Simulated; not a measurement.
The system is LaTe.

```
CELL_PARAMETERS angstrom
0.00000 3.21800 3.21800
3.21800 0.00000 3.21800
3.21800 3.21800 0.00000
ATOMIC_POSITIONS crystal
La 0.00000 0.00000 0.00000
Te 0.50000 0.50000 0.50000
```

```yaml
Program: an electronic-structure code
Task: relaxation of cell and atoms
Functional: LDA
Potentials_or_basis: built-in PAW
Cutoff: "420 eV (not typed: the program's choice for these potentials)"
k_mesh: 7 × 7 × 7
Occupations: fermi-dirac, width 0.05 eV
Spin: no spin polarisation
```

At the start: volume 33.32 Å³/atom.

Problem. Where does the relaxation end?

Solution. It ends after 5 steps and the volume is 31.94 Å³/atom (-4.2 %); space group Fm-3m (No. 225, to 0.05 Å).

Step by step:
```tsv
step	energy change (eV)	largest force (eV/Å)	volume (Å³)
1	0.0000	0.0000	66.65
2	-0.0081	0.0000	61.73
3	-0.0232	0.0000	64.03
4	-0.0233	0.0000	63.87
5	-0.0230	0.0000	63.87
```

Final structure:
```
CELL_PARAMETERS angstrom
0.00000 3.17266 3.17266
3.17266 0.00000 3.17266
3.17266 3.17266 0.00000
ATOMIC_POSITIONS crystal
La 0.00000 0.00000 0.00000
Te 0.50000 0.50000 0.50000
```

Caveat: the plane-wave basis is chosen anew once the cell has moved, so the energies of steps on either side of that aren't comparable; the PAW data sets come from PBE, with cores solved anew for the run's functional, which leaves a small shift of forces and pressure.

Cost: the LDA cell relaxation behind this (2 atoms in its input) needed 3.4 s (wall time) on 2 threads of Intel Xeon 6975P-C (Granite Rapids), with a peak memory of 0.42 GiB. Launch command: `dft run input.yaml --threads 2 --pin off --max-ram 5632MiB --backend cpu --events-out ev --progress --plain --runs-dir out`. The host was shared with other jobs. The program was a development build.
